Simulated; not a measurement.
A crystal relaxed with r2SCAN+rVV10 in a plane-wave code has space group C2/c (No. 15) and a = 15.199 Å, b = 4.680 Å, c = 9.828 Å, β = 125.2°.

```
atom  site       x       y       z
  Xx    4e  0.0000  0.8146  0.2500
   I    8f  0.8365  0.2898  0.2469
   O    8f  0.9786  0.6383  0.3529
   O    8f  0.9053  0.9973  0.1313
   O    8f  0.2158  0.4900  0.6416
```

With r2SCAN the valence top lies at Y₂ and the conduction bottom at Γ, 2.23 eV higher; the smallest vertical gap, at Γ–C (0.10 of the way from Γ), is 2.37 eV. The HSE06 gap is indirect, 3.09 eV (Y₂ to Γ), below the direct gap of 3.23 eV at Γ–C (0.10 of the way from Γ). With PBE the valence top lies at Y₂ and the conduction bottom at Γ, 1.90 eV higher; the smallest vertical gap, at Γ–C (0.10 of the way from Γ), is 2.06 eV. Meshes: r2SCAN 6×6×4, HSE06 4×4×2, PBE 6×6×4.

Q: Which element is Xx?
A. Se
B. Te
C. S

A: C. Xx is S: SO₆I₂ (C2/c) from a database structure. Around S lie 4 O at 1.48–1.49 Å; around I lie 4 O at 1.97–2.41 Å; around O lie 1 S at 1.48 Å and 1 I at 2.41 Å; around O lie 1 S at 1.49 Å and 1 I at 2.37 Å; around O lie 2 I at 1.97–1.99 Å.

Calculated for a static, non-magnetic cell.

Spin-orbit coupling is left out, which matters wherever the heavy atoms make up the band edges.

The meshes of the hybrids are coarse, so their gaps aren't converged to the digits shown.

Timing: 6 timed runs behind this (inputs of 18 atoms) took 7 to 85 s of wall time each (median 49 s), on one NVIDIA H100 GPU, with 4 threads of AMD EPYC 7R13 (Zen 3). For example: PBE band structure, 7 s; r2SCAN single point, 8.4 s; r2SCAN+rVV10 relaxation, 54 s; HSE06 single point, 85 s. This isn't a like-for-like benchmark. The hosts were shared, and the program was a development build.
